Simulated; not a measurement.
# AlRh (Pm-3m): notebook

The runs below take AlRh through relaxation of cell and atoms, with PBE, PBE+D3(BJ), PBE+D3(BJ)-ATM, PBE+D4.

All numbers are computed with an electronic-structure code; they aren't measurements. Logs are shortened: lines on timing, memory, paths and dates and some standing lists are left out, and cuts for length are marked.

### Step 1. The structure

It takes space group Pm-3m (No. 221, cubic). The conventional cell has a = 2.977 Å, b = 2.977 Å, c = 2.977 Å, α = 90.00°, β = 90.00°, γ = 90.00°. Around Rh (site symmetry m-3m) lie 8 Al at 2.58 Å. Al (site symmetry m-3m) is surrounded by 8 Rh at 2.58 Å.

The cell comes from a database or a generator and needn't be the stable form of this composition.

### Step 2. Relaxation of cell and atoms, PBE

File input.yaml:

```yaml
crystal:
  lattice:
    - [2.97732247, 0.0, 0.0]
    - [0.0, 2.97732247, 0.0]
    - [0.0, 0.0, 2.97732247]
  atoms:
    - { symbol: Rh, position: [0.5, 0.5, 0.5] }
    - { symbol: Al, position: [0.0, 0.0, 0.0] }
hamiltonian:
  xc: pbe
  pseudopotentials: { kind: paw }
kpoints:
  mp_grid: { grid: [9, 9, 9] }
scf:
  occupations: { method: fermi_dirac, width: 0.05 }
output:
  forces: true
  stress: true
  eigenvalues: true
relax:
  f_tol: 0.01
  max_steps: 40
  cell: { stress_tol: 0.05 }
```

Potentials or basis: built-in PAW.

On the command line:

```sh
$ dft run input.yaml --threads 2 --pin off --max-ram 5632MiB --backend cpu --events-out ev --progress --plain --runs-dir out
```

The log of the run:

```text
Warning: RAYON_NUM_THREADS=2 ignored (pool sized by the plan → 2); use --threads N
Engine: dft, aarch64-unknown-linux-gnu
Pseudopotentials: kind: paw
Pseudopotential: Rh, paw, valence charge 17, recommended cutoff 420 eV (normal), Rh.paw
Pseudopotential: Al, paw, valence charge 3, recommended cutoff 420 eV (normal), Al.paw
Functional definition: PBE
  parameter kappa = 0.804
  parameter beta = 0.06672455060314922
  exchange = pbe_x(kappa = kappa, mu = beta*pi^2/3)
  correlation = pbe_c(beta = beta)
Crystal: 2 atoms, lattice volume = 26.392 Å³
Basis set: ecut = 420 eV, 485 PW (Γ), exchange–correlation on 40×40×40 points (8 copies of the dense FFT grid, shifted against one another)
Bands: 14, of which v1, the nominal top of the filled ones, is band 10 counted from 1 (9 counted from 0)
Symmetry: 48 space group operations
Space group: Pm-3m (ITA 221), of the structure as read, at distance tolerance 3.0e-5 Å
k-points: 35 of 729
Non-local potential: Rh, projectors of the file, l = 0: 3, l = 1: 2, l = 2: 2, l = 3: 1
Non-local potential: Al, projectors of the file, l = 0: 2, l = 1: 2, l = 2: 1
PAW form: soft (Blöchl's): semilocal exchange-correlation on the pseudo side does not see the compensation charge
PAW one-centre angular grid: Rh, 590 points (default); XC on 64 Gauss nodes
PAW one-centre angular grid: Al, 110 points (default); XC on 64 Gauss nodes
Initial density: superposition of atomic densities (neutral atoms: chi_scale 0, normalization atom), corrected by the library's trained network
Initial wavefunctions: pseudopotential atomic-orbital guess
Functional: x = pbe(κ = 0.804, μ = 0.2195149727645171), c = pbe(β = 0.06672455060314922)
SCF iter   1: F=—  HF=-6942.539426 eV  |F-HF|=—  |Δ(HF+E_count)|=         —  Δρ=2.24e-3  dr2=7.97e-4  ethr=1.77e-3  ⟨swp⟩=5.1  Hψ=2448  notcnv=0
preconditioner: auto → none  [insulator: Δε(μ)=0.251 eV  Ē_g=9.341 eV  σ=0.050 eV  W_gap=0.79  n_scr=6 (ndim 8)  ℏωp=25.0 eV  f_vac=0.000  D(μ)=0.26/eV (n_scr^D=0)  ε∞_Penn≈8.2]
SCF iter   2: F=—  HF=-6942.540035 eV  |F-HF|=—  |Δ(HF+E_count)|=   6.08e-4  Δρ=8.82e-4  dr2=6.10e-5  ethr=3.99e-6  ⟨swp⟩=2.1  Hψ=1002  notcnv=0
SCF iter   3: F=—  HF=-6942.540010 eV  |F-HF|=—  |Δ(HF+E_count)|=   2.50e-5  Δρ=2.44e-4  dr2=3.70e-6  ethr=3.05e-7  ⟨swp⟩=2.0  Hψ=703  notcnv=0
iter 4 did not close the SCF: its close was put off for the readings that it lacked (scf_convergence_deferred on its scf_iter line)
SCF iter   4: F=-6942.540017 eV  HF=-6942.540017 eV  |F-HF|=3.37e-8  |Δ(HF+E_count)|=   7.49e-6  Δρ=1.87e-5  dr2=1.88e-8  ethr=1.85e-8  ⟨swp⟩=2.7  Hψ=808  notcnv=0
iter 5 did not close the SCF: its close was put off for the readings that it lacked (scf_convergence_deferred on its scf_iter line)
SCF iter   5: F=-6942.540017 eV  HF=-6942.540017 eV  |F-HF|=1.54e-10  |Δ(HF+E_count)|=   3.63e-8  Δρ=2.04e-6  dr2=3.75e-10  ethr=9.39e-11  ⟨swp⟩=2.0  Hψ=717  notcnv=0
SCF iter   6: F=-6942.540017 eV  HF=-6942.540017 eV  |F-HF|=4.55e-12  |Δ(HF+E_count)|=  6.37e-12  Δρ=2.16e-7  dr2=8.26e-12  ethr=1.87e-12  ⟨swp⟩=1.1  Hψ=1496  notcnv=0
SCF 1 converged in 6 iterations: F = -6942.540017 eV  dr2 = 8.26e-12
relax step   1: F+E_penalty+E_count = -6942.54001716 eV  Δ(F+E_penalty+E_count) = +0.000e0 eV  max|allowed force component| = 4.947e-30 eV/Å  Δτ_max = 0.0000 Å  P = +4.843 GPa  Ω = 26.392 Å³  (6 SCF iters, dr2 threshold 1.00e-7 eV, accepted)
Crystal: 2 atoms, lattice volume = 27.110 Å³
Basis set: ecut = 420 eV, 515 PW (Γ), exchange–correlation on 40×40×40 points (8 copies of the dense FFT grid, shifted against one another)
Initial density: handed on by an earlier stage of this run
Initial wavefunctions: those handed on with the density
iter 1 solved again at ethr=2.50e-5 eV; its pass at ethr=3.10e-3 eV (dr2=4.99e-3 eV) is discarded
SCF iter   1: F=—  HF=-6942.550079 eV  |F-HF|=—  |Δ(HF+E_count)|=         —  Δρ=3.99e-3  dr2=5.68e-3  ethr=2.50e-5  ⟨swp⟩=1.0  Hψ=3083  notcnv=0
preconditioner: auto → none  [insulator: Δε(μ)=0.241 eV  Ē_g=9.135 eV  σ=0.050 eV  W_gap=0.79  n_scr=6 (ndim 8)  ℏωp=24.7 eV  f_vac=0.000  D(μ)=0.28/eV (n_scr^D=0)  ε∞_Penn≈8.3]
SCF iter   2: F=—  HF=-6942.548945 eV  |F-HF|=—  |Δ(HF+E_count)|=   1.13e-3  Δρ=1.15e-3  dr2=4.15e-4  ethr=2.50e-5  ⟨swp⟩=2.0  Hψ=632  notcnv=0
SCF iter   3: F=—  HF=-6942.548829 eV  |F-HF|=—  |Δ(HF+E_count)|=   1.17e-4  Δρ=2.66e-4  dr2=2.09e-5  ethr=2.07e-6  ⟨swp⟩=1.3  Hψ=546  notcnv=0
SCF iter   4: F=—  HF=-6942.548681 eV  |F-HF|=—  |Δ(HF+E_count)|=   1.48e-4  Δρ=3.53e-5  dr2=7.02e-8  ethr=1.00e-9  ⟨swp⟩=4.1  Hψ=2503  notcnv=0
iter 5 did not close the SCF: its close was put off for the readings that it lacked (scf_convergence_deferred on its scf_iter line)
SCF iter   5: F=-6942.548681 eV  HF=-6942.548681 eV  |F-HF|=2.84e-10  |Δ(HF+E_count)|=   6.49e-8  Δρ=2.97e-6  dr2=6.97e-10  ethr=3.51e-10  ⟨swp⟩=2.0  Hψ=763  notcnv=0
SCF iter   6: F=-6942.548681 eV  HF=-6942.548681 eV  |F-HF|=9.09e-13  |Δ(HF+E_count)|=  9.73e-11  Δρ=7.46e-7  dr2=3.50e-11  ethr=3.48e-12  ⟨swp⟩=1.9  Hψ=1164  notcnv=0
SCF 2 converged in 6 iterations: F = -6942.548681 eV  dr2 = 3.50e-11
relax step   2: F+E_penalty+E_count = -6942.54868110 eV  Δ(F+E_penalty+E_count) = -8.664e-3 eV  max|allowed force component| = 9.622e-30 eV/Å  Δτ_max = 0.0000 Å  P = -0.656 GPa  Ω = 27.110 Å³  energy of the carried Pulay correction = -4.080e-4 eV  (6 SCF iters, dr2 threshold 2.00e-7 eV, accepted)
Crystal: 2 atoms, lattice volume = 27.022 Å³
iter 1 solved again at ethr=4.29e-7 eV; its pass at ethr=3.10e-3 eV (dr2=8.59e-5 eV) is discarded
SCF iter   1: F=—  HF=-6942.549076 eV  |F-HF|=—  |Δ(HF+E_count)|=         —  Δρ=4.87e-4  dr2=8.42e-5  ethr=4.29e-7  ⟨swp⟩=2.9  Hψ=2974  notcnv=0
preconditioner: auto → none  [insulator: Δε(μ)=0.242 eV  Ē_g=9.141 eV  σ=0.050 eV  W_gap=0.79  n_scr=6 (ndim 8)  ℏωp=24.7 eV  f_vac=0.000  D(μ)=0.28/eV (n_scr^D=0)  ε∞_Penn≈8.3]
SCF iter   2: F=—  HF=-6942.548919 eV  |F-HF|=—  |Δ(HF+E_count)|=   1.57e-4  Δρ=1.35e-4  dr2=5.53e-6  ethr=4.21e-7  ⟨swp⟩=2.0  Hψ=639  notcnv=0
SCF iter   3: F=—  HF=-6942.548917 eV  |F-HF|=—  |Δ(HF+E_count)|=   1.56e-6  Δρ=3.33e-5  dr2=3.32e-7  ethr=2.76e-8  ⟨swp⟩=1.2  Hψ=518  notcnv=0
iter 4 did not close the SCF: its close was put off for the readings that it lacked (scf_convergence_deferred on its scf_iter line)
SCF iter   4: F=-6942.548917 eV  HF=-6942.548917 eV  |F-HF|=8.80e-10  |Δ(HF+E_count)|=   7.18e-8  Δρ=4.02e-6  dr2=8.68e-10  ethr=1.66e-9  ⟨swp⟩=2.3  Hψ=663  notcnv=0
iter 5 did not close the SCF: its close was put off for the readings that it lacked (scf_convergence_deferred on its scf_iter line)
SCF iter   5: F=-6942.548917 eV  HF=-6942.548917 eV  |F-HF|=3.37e-11  |Δ(HF+E_count)|=   1.06e-9  Δρ=3.78e-7  dr2=4.31e-11  ethr=4.34e-12  ⟨swp⟩=2.4  Hψ=813  notcnv=0
SCF iter   6: F=-6942.548917 eV  HF=-6942.548917 eV  |F-HF|=1.82e-12  |Δ(HF+E_count)|=  8.19e-12  Δρ=5.14e-8  dr2=6.98e-13  ethr=1.00e-12  ⟨swp⟩=1.0  Hψ=1120  notcnv=0
SCF 3 converged in 6 iterations: F = -6942.548917 eV  dr2 = 6.98e-13
relax step   3: F+E_penalty+E_count = -6942.54891736 eV  Δ(F+E_penalty+E_count) = -2.363e-4 eV  max|allowed force component| = 7.420e-30 eV/Å  Δτ_max = 0.0000 Å  P = -0.027 GPa  Ω = 27.022 Å³  energy of the carried Pulay correction = -3.587e-4 eV  (6 SCF iters, dr2 threshold 2.00e-7 eV, accepted)
Basis set: ecut = 420 eV, 515 PW (Γ), exchange–correlation on 48×48×48 points (8 copies of the dense FFT grid, shifted against one another)
Initial wavefunctions: pseudopotential atomic-orbital guess (no wavefunctions were taken with the density)
iter 1 solved again at ethr=1.13e-8 eV; its pass at ethr=3.10e-3 eV (dr2=2.26e-6 eV) is discarded
SCF iter   1: F=—  HF=-6942.549286 eV  |F-HF|=—  |Δ(HF+E_count)|=         —  Δρ=1.42e-4  dr2=2.24e-7  ethr=1.13e-8  ⟨swp⟩=3.1  Hψ=3844  notcnv=0
preconditioner: auto → none  [insulator: Δε(μ)=0.242 eV  Ē_g=9.143 eV  σ=0.050 eV  W_gap=0.79  n_scr=6 (ndim 8)  ℏωp=24.7 eV  f_vac=0.000  D(μ)=0.28/eV (n_scr^D=0)  ε∞_Penn≈8.3]
SCF iter   2: F=—  HF=-6942.549277 eV  |F-HF|=—  |Δ(HF+E_count)|=   8.42e-6  Δρ=7.02e-5  dr2=4.38e-8  ethr=1.12e-9  ⟨swp⟩=2.9  Hψ=879  notcnv=0
SCF iter   3: F=—  HF=-6942.549280 eV  |F-HF|=—  |Δ(HF+E_count)|=   2.28e-6  Δρ=1.14e-5  dr2=1.87e-9  ethr=2.19e-10  ⟨swp⟩=2.0  Hψ=821  notcnv=0
SCF iter   4: F=—  HF=-6942.549280 eV  |F-HF|=—  |Δ(HF+E_count)|=   6.10e-8  Δρ=1.01e-6  dr2=3.58e-11  ethr=9.34e-12  ⟨swp⟩=2.7  Hψ=857  notcnv=0
iter 5 did not close the SCF: its close was put off for the readings that it lacked (scf_convergence_deferred on its scf_iter line)
SCF iter   5: F=-6942.549280 eV  HF=-6942.549280 eV  |F-HF|=9.09e-13  |Δ(HF+E_count)|=  3.62e-10  Δρ=2.91e-8  dr2=1.58e-13  ethr=1.00e-12  ⟨swp⟩=1.0  Hψ=490  notcnv=0
SCF iter   6: F=-6942.549280 eV  HF=-6942.549280 eV  |F-HF|=3.64e-12  |Δ(HF+E_count)|=  2.73e-12  Δρ=9.91e-9  dr2=2.69e-14  ethr=1.00e-12  ⟨swp⟩=3.0  Hψ=1752  notcnv=0
SCF 4 converged in 6 iterations: F = -6942.549280 eV  dr2 = 2.69e-14
relax step   4: F+E_penalty+E_count = -6942.54927966 eV  Δ(F+E_penalty+E_count) = -3.623e-4 eV  max|allowed force component| = 1.166e-29 eV/Å  Δτ_max = 0.0000 Å  P = -0.022 GPa  Ω = 27.022 Å³  stress off target by 2.19e-2 GPa  SCF on the basis re-selected at this cell (its energy is not comparable with the rows above)  (6 SCF iters)
basis re-selected at this cell: Δ(F+E_penalty+E_count) = -3.623e-4 eV, ΔP = +0.005 GPa vs the last step (what re-selecting the basis moved, of the pressure what is left beyond the Pulay correction that the steps carried, after the strain that the cell walked since its last selection, with what the two solves' SCF thresholds leave and, on support functions, any second-order correction that the steps lacked; it is no measure of the basis error at this ecutwfc). The dense FFT grid was sized anew with the basis: this SCF ran on 24×24×24 points, the steps before it on 20×20×20, so part of this shift can come from that change (see relax.cell in the input reference). This SCF's stress stands 2.19e-2 GPa from its target on what of the cell is left free (relax.cell.stress_tol is 5.00e-2 GPa) and its largest allowed force component is 1.17e-29 eV/Å (relax.f_tol is 1.00e-2 eV/Å): within both
SCF converged after 6 iterations
Free energy (F): -6942.549280 eV
Harris-Foulkes:  -6942.549280 eV  (|F-HF|=3.64e-12)
Internal energy: -6942.546701 eV  (E = F + TS)
E sigma→0 (E₀):  -6942.547990 eV
Entropy (-TS):   -0.002579 eV (-1.289 meV/atom)
Fermi energy:    16.553542 eV
--- Per-component energies (eV) ---
  E_band       = -152.883445
  E_kinetic    = 601.963894
  E_local      = -2197.822963  (includes V_loc(G=0)·N_el)
  E_nonlocal   = 364.717703
  E_hartree    = 832.459718
  E_xc         = -263.850722
  E_vxc        = -310.482770  (∫ρ·V_xc dr)
  E_paw        = -4055.124438  (= ΣΔE_a)
  E_vpaw       = -276.179634  (= ΣTr[D̂ρ^β])
  E_aug_tail   = 0.000898  (compensation charges beyond the density's cutoff)
  E_ewald      = -2224.890790
  E_smearing   = -0.002579  (= −TS)
  E_closure    = 0.000000  (closes the sum)
  Σ components = -6942.549280   (vs F -6942.549280, Δ=0.00e0)
--- Forces (eV/Å), atoms counted from 1 ---
  atom   1  Rh    -0.00000000    -0.00000000     0.00000000
  atom   2  Al    -0.00000000     0.00000000    -0.00000000
  max |Σ_I F_I| component: 2.30e-29 eV/Å
--- Stress (GPa, compression-positive) ---
       -0.021908      -0.000000      -0.000000
       -0.000000      -0.021908      -0.000000
       -0.000000      -0.000000      -0.021908
  P = ⅓ Tr σ = -0.0219 GPa (-0.219 kbar)
--- Band table (eV; the first three rows and the last of 35) ---
  k-point 0: bands = ["-62.1710", "-30.0402", "-30.0402", "-30.0402", "5.9602", "11.8185", "11.8185", "14.9522", "14.9522", "14.9522", "21.6040", "21.6040", "21.6040", "26.0491"]
  k-point 1: bands = ["-62.1700", "-30.0561", "-30.0389", "-30.0389", "6.1889", "11.8889", "11.8891", "14.7353", "14.7353", "14.9751", "20.4360", "22.0103", "22.0103", "25.6818"]
  k-point 2: bands = ["-62.1672", "-30.0963", "-30.0356", "-30.0356", "6.8532", "11.9582", "12.0760", "14.2572", "14.2572", "15.0337", "18.5932", "23.0581", "23.0581", "24.8174"]
  k-point 34: bands = ["-62.1446", "-30.1429", "-30.1427", "-30.1427", "10.7891", "10.9942", "10.9942", "15.8596", "15.8596", "18.2704", "18.6707", "19.6539", "19.6539", "23.4182"]
--- Relaxed structure (3 steps of the walk, 3 accepted, 1 SCFs on fresh bases) ---
  F+E_penalty+E_count = -6942.54927966 eV   max|allowed force component| = 1.166e-29 eV/Å   (the final SCF, on the basis selected at the relaxed cell)
  cell:  # Å, volume = 27.0220 Å³
    - [3.000813748629009, 4.81482486096809e-35, -3.209883240645393e-34]
    - [4.81482486096809e-35, 3.000813748629009, 0.0]
    - [-1.925929944387236e-34, 0.0, 3.000813748629009]
  atoms:
    - { symbol: Rh, position: [0.5, 0.5, 0.5] }
    - { symbol: Al, position: [2.6952767738392747e-36, 1.0107287901912603e-36, 1.3476383869184119e-36] }
```

It took 2.1 s on 2 threads of Arm Neoverse V2, shared host; peak memory 0.28 GiB.

Results:

| Property | Result |
| --- | --- |
| Free energy | -6942.5493 eV |
| Relaxed volume | 13.51 Å³/atom |
| Relaxed cell | a = 3.001 Å, b = 3.001 Å, c = 3.001 Å, α = 90.00°, β = 90.00°, γ = 90.00° |
| Space group after relaxing (to 0.05 Å) | Pm-3m (No. 221) |
| Energy gained by relaxing | 4.6 meV/atom |
| Ionic steps | 4 |
| Pressure after relaxing | 0.0 GPa |
| Band gap on the k mesh | none (metal or under the smearing width) |

The path:
```
step  energy change (eV)  largest force (eV/Å)  volume (Å³)
   1              0.0000                0.0000        26.39
   2             -0.0087                0.0000        27.11
   3             -0.0089                0.0000        27.02
   4             -0.0093                0.0000        27.02
```

Final structure:
```
Rh Al
1.0
     3.00081    0.00000    0.00000
     0.00000    3.00081    0.00000
     0.00000    0.00000    3.00081
Rh Al
1 1
Cartesian
  1.5004 1.5004 1.5004
  0.0000 0.0000 0.0000
```

Caveat: the plane-wave basis is chosen anew once the cell has moved, so the energies of steps on either side of that aren't comparable.

### Step 3. Relaxation of cell and atoms, PBE+D3(BJ)

Edit input.yaml of step 2 so:

```diff
@@ -11,2 +11,3 @@
   pseudopotentials: { kind: paw }
+  dispersion: d3bj
 kpoints:
@@ -19,2 +20,6 @@
   eigenvalues: true
+  write_density: true
+  write_potential: true
+  elf: true
+  volumetric_format: npy
 relax:
```

Potentials or basis: built-in PAW.

On the command line:

```sh
$ dft run input.yaml --threads 2 --pin off --max-ram 5632MiB --backend cpu --events-out ev --progress --plain --runs-dir out
```

The log of the run:

```text
Warning: RAYON_NUM_THREADS=2 ignored (pool sized by the plan → 2); use --threads N
[... 9 set-up lines as earlier in the session ...]
Crystal: 2 atoms, lattice volume = 26.392 Å³
Basis set: ecut = 420 eV, 485 PW (Γ), exchange–correlation on 40×40×40 points (8 copies of the dense FFT grid, shifted against one another)
Bands: 14, of which v1, the nominal top of the filled ones, is band 10 counted from 1 (9 counted from 0)
[... 2 set-up lines as earlier in the session ...]
k-points: 35 of 729
[... 8 set-up lines as earlier in the session ...]
SCF iter   1: F=—  HF=-6943.617717 eV  |F-HF|=—  |Δ(HF+E_count)|=         —  Δρ=2.24e-3  dr2=7.97e-4  ethr=1.77e-3  ⟨swp⟩=5.1  Hψ=2448  notcnv=0
preconditioner: auto → none  [insulator: Δε(μ)=0.251 eV  Ē_g=9.341 eV  σ=0.050 eV  W_gap=0.79  n_scr=6 (ndim 8)  ℏωp=25.0 eV  f_vac=0.000  D(μ)=0.26/eV (n_scr^D=0)  ε∞_Penn≈8.2]
[... 68 lines left out ...]
  E_paw        = -4055.255329  (= ΣΔE_a)
  E_vpaw       = -276.301454  (= ΣTr[D̂ρ^β])
  E_aug_tail   = 0.000881  (compensation charges beyond the density's cutoff)
  E_ewald      = -2249.606626
  E_disp       = -1.089123  (pairwise vdW)
  E_smearing   = -0.002332  (= −TS)
  E_closure    = 0.000000  (closes the sum)
  Σ components = -6943.619898   (vs F -6943.619898, Δ=0.00e0)
--- Forces (eV/Å), atoms counted from 1 ---
  atom   1  Rh     0.00000000     0.00000000     0.00000000
  atom   2  Al    -0.00000000     0.00000000    -0.00000000
  max |Σ_I F_I| component: 2.12e-29 eV/Å
--- Stress (GPa, compression-positive) ---
       -0.007084      -0.000000      -0.000000
        0.000000      -0.007084       0.000000
       -0.000000       0.000000      -0.007084
  P = ⅓ Tr σ = -0.0071 GPa (-0.071 kbar)
--- Band table (eV; the first three rows and the last of 35) ---
  k-point 0: bands = ["-61.5652", "-29.4330", "-29.4330", "-29.4330", "6.4027", "12.2775", "12.2775", "15.5801", "15.5801", "15.5801", "22.4082", "22.4082", "22.4082", "26.8812"]
  k-point 1: bands = ["-61.5639", "-29.4511", "-29.4315", "-29.4315", "6.6378", "12.3514", "12.3550", "15.3522", "15.3522", "15.6043", "21.2283", "22.8266", "22.8266", "26.4819"]
  k-point 2: bands = ["-61.5607", "-29.4969", "-29.4277", "-29.4277", "7.3194", "12.4445", "12.5476", "14.8509", "14.8509", "15.6665", "19.3633", "23.9011", "23.9011", "25.5519"]
  k-point 34: bands = ["-61.5342", "-29.5495", "-29.5492", "-29.5492", "11.2487", "11.4520", "11.4520", "16.5324", "16.5324", "19.0008", "19.5117", "20.3816", "20.3816", "24.3360"]
--- Relaxed structure (3 steps of the walk, 3 accepted, 1 SCFs on fresh bases) ---
  F+E_penalty+E_count = -6943.61989836 eV   max|allowed force component| = 1.044e-29 eV/Å   (the final SCF, on the basis selected at the relaxed cell)
  cell:  # Å, volume = 26.1411 Å³
    - [2.9678445980187784, -3.851859888774472e-34, 6.419766481290786e-35]
    - [-5.135813185032629e-34, 2.9678445980187784, 9.62964972193618e-35]
    - [1.6049416203226964e-34, 9.62964972193618e-35, 2.9678445980187784]
  atoms:
    - { symbol: Rh, position: [0.5, 0.5, 0.5] }
    - { symbol: Al, position: [2.156221419066517e-35, 8.42273991821556e-37, -2.0214575803788435e-36] }
```

v_z.tsv:

```text
# z_ang	v_es[eV]	v_tot[eV]
# format = dft-planar-average/11
# xc	pbe
# density_cutoff_ev	1680
# datasets	Rh=:simpson_from_first_knot:soft	Al=:simpson_from_first_knot:soft
# lattice	2.967844598	-0.000000000	0.000000000
# lattice	-0.000000000	2.967844598	0.000000000
# lattice	0.000000000	0.000000000	2.967844598
# sites	2
# site	45	1.483922299	1.483922299	1.483922299
# site	13	0.000000000	0.000000000	-0.000000000
0.000000	1.152979e1	2.724985e-1
0.148392	1.145246e1	2.302515e-1
0.296784	1.121986e1	1.152062e-1
0.445177	1.090063e1	-9.779770e-2
0.593569	1.033208e1	-8.388298e-1
0.741961	9.038044e0	-2.807522e0
[... 12 lines left out ...]
2.671060	1.121986e1	1.152062e-1
2.819452	1.145246e1	2.302515e-1
```

Wall time 2 s (2 threads of Arm Neoverse V2, shared host); peak memory 0.28 GiB.

What came out:

* Free energy: -6943.6199 eV
* Relaxed volume: 13.07 Å³/atom
* Relaxed cell: a = 2.968 Å, b = 2.968 Å, c = 2.968 Å, α = 90.00°, β = 90.00°, γ = 90.00°
* Space group after relaxing (to 0.05 Å): Pm-3m (No. 221)
* Energy gained by relaxing: 0.8 meV/atom
* Ionic steps: 4
* Pressure after relaxing: 0.0 GPa
* Band gap on the k mesh: none (metal or under the smearing width)

Step by step:
| step | energy change (eV) | largest force (eV/Å) | volume (Å³) |
| --- | --- | --- | --- |
| 1 | 0.0000 | 0.0000 | 26.39 |
| 2 | -0.0017 | 0.0000 | 26.10 |
| 3 | -0.0017 | 0.0000 | 26.14 |
| 4 | -0.0016 | 0.0000 | 26.14 |

Final structure:
```cif
data_structure
_symmetry_space_group_name_H-M 'P 1'
_symmetry_Int_Tables_number 1
_cell_length_a 2.9678
_cell_length_b 2.9678
_cell_length_c 2.9678
_cell_angle_alpha 90.000
_cell_angle_beta 90.000
_cell_angle_gamma 90.000
_cell_volume 26.14
loop_
_atom_site_label
_atom_site_type_symbol
_atom_site_fract_x
_atom_site_fract_y
_atom_site_fract_z
_atom_site_occupancy
Rh1 Rh 0.50000 0.50000 0.50000 1
Al1 Al 0.00000 0.00000 0.00000 1
```

Levels at points of the mesh, in eV from the Fermi level:
| k point | band 8 | band 9 | band 10 | band 11 | band 12 | band 13 |
| --- | --- | --- | --- | --- | --- | --- |
| (0.00, 0.00, 0.00) | -1.67 | -1.67 | -1.67 | 5.15 | 5.15 | 5.15 |

Caveat: the plane-wave basis is chosen anew once the cell has moved, so the energies of steps on either side of that aren't comparable; pairwise dispersion overbinds metals, which lowers pressure and volume.

(Part 1 of 2 ends here.)
